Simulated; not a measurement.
Crystal: TiClO.

```
Ti Cl O
1.0
     3.38000    0.00000    0.00000
     0.00000    3.79000    0.00000
     0.00000    0.00000    8.03000
Ti Cl O
2 2 2
Direct
  0.50000 0.00000 0.87800
  0.00000 0.50000 0.12200
  0.00000 0.00000 0.68000
  0.50000 0.50000 0.32000
  0.00000 0.00000 0.06500
  0.50000 0.50000 0.93500
```

Base run:

| Property | Result |
| --- | --- |
| Program | unnamed code |
| Functional | LDA |
| Potentials or basis | all-electron LAPW, scalar-relativistic |
| Cutoff | 376 eV |
| Density cutoff | 1506 eV |
| Basis error allowed | 0.002 eV/atom |
| k mesh | 8 × 7 × 4 |
| Occupations | fermi-dirac, width 0.05 eV |
| Spin | no spin polarisation |

Its results: pressure -5.3 GPa; largest force 1.932 eV/Å.

Question: The run is repeated on the same cell with these changes: functional from LDA to r2SCAN. What comes out?

Answer: Pressure 0.0 GPa; largest force 1.700 eV/Å.

Caveats: the cell's inner coordinates are idealised or old, which leaves forces on the atoms.

Not every run made on this cell is shown here.

Wall time of the runs with 6 atoms in the input: LDA band structure, 42 s; r2SCAN band structure, 47 s. They ran on 4 threads of Arm Neoverse V2. Each time covers all that its run computed. The hosts were shared, so the times are rough. The program was a development build.
